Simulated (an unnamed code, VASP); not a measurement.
# Two plane-wave programs on MgSb2

Contents of INCAR:

```
PREC = Accurate
ENCUT = 520
EDIFF = 1E-6
ISMEAR = 0
SIGMA = 0.05
LREAL = F
LASPH = T
NELM = 100
ALGO = Fast
ISIF = 2
LWAVE = F
LCHARG = F
GGA = RP
```

The input KPOINTS:

```
regular mesh
0
Gamma
  5 8 8
```

Contents of POSCAR:

```
MgSb2
1.0
    5.4318290000      0.0000000000      0.0000000000
    0.0000000000      1.6518550000      8.6004020000
    0.0000000000     -1.6518550000      8.6004020000
Sb Mg
4 2
Cartesian
    2.7159145000      0.0000000000      7.7710824359
    0.0000000000      0.0000000000     11.3543883268
    0.0000000000      0.0000000000      5.6416401015
    0.0000000000      0.0000000000      0.0332147525
    2.7159145000      0.0000000000     13.4581670617
    2.7159145000      0.0000000000      1.8767109212
```

File input.yaml:

```yaml
crystal:
  lattice:
    - [5.431829, 0.0, 0.0]
    - [0.0, 1.651855, 8.600402]
    - [0.0, -1.651855, 8.600402]
  atoms:
    - { symbol: Sb, position: [0.5, 0.451786, 0.451786] }
    - { symbol: Sb, position: [0.0, 0.660108, 0.660108] }
    - { symbol: Sb, position: [0.0, 0.327987, 0.327987] }
    - { symbol: Sb, position: [0.0, 0.001931, 0.001931] }
    - { symbol: Mg, position: [0.5, 0.782415, 0.782415] }
    - { symbol: Mg, position: [0.5, 0.109106, 0.109106] }
hamiltonian:
  xc: rpbe
  pseudopotentials: { kind: paw }
kpoints:
  mp_grid: { grid: [5, 8, 8] }
scf:
  occupations: { method: gaussian, width: 0.05 }
output:
  forces: true
  stress: true
  eigenvalues: true
  write_density: true
  write_potential: true
  elf: true
  volumetric_format: npy
```

The cell comes from a database or a generator and needn't be the stable form of this composition.

Alike in both runs: task single point; functional RPBE; k mesh 5 × 8 × 8; occupations gaussian, width 0.05 eV; no spin polarisation.

```csv
,VASP,unnamed code
version,VASP 6.6.1,unnamed code
potentials or method,"VASP PAW PBE potentials, release 64 (Sb, Mg_pv)",unnamed-code PAW
plane-wave cutoff (eV),520,420
valence electrons in the cell,36,80
```

```tsv
	VASP	unnamed code	unnamed code less VASP
gap on the k mesh at the Fermi level (eV)	none	none	-
pressure (GPa)	1.6	1.8	+0.12
largest component of the traceless stress (GPa)	0.99	1.02	+0.028
rms of the force components (eV/Å)	0.078	0.077	-0.0001
```

Atom by atom the forces differ by 0.002 eV/Å (rms over components). A gap of «none» marks a metal or a gap that the smearing closes. The functional is the same, so the differences come from potentials, cutoffs and numerics. The two sets of potentials don't hold the same shells in valence.

Caveats: the PAW data sets were made with another functional, which shifts forces and pressure a little (VASP); the PAW data sets come from PBE, with cores solved anew for the run's functional, which leaves a small shift of forces and pressure (unnamed code). The runs have no spin-orbit coupling, so splittings on Sb are missing.

How long it took:

|  | VASP | unnamed code |
| --- | --- | --- |
| wall time | not given | 42 s |
| run on | 1 core | 1 thread |
| processor | Intel Xeon Platinum 8259CL (Skylake/Cascade Lake) | Intel Xeon at 2.3 GHz |
| launch command | `mpirun -np 1 vasp_std > vasp.out` | `dft run input.yaml --threads 1 --pin off --max-ram 3584MiB --backend cpu --events-out ev --progress --plain --runs-dir out` |

Each run was timed once on a shared host, so it is rough. A time includes anything else that the run computed. The unnamed code was a development build. These times show the scale of the cost.
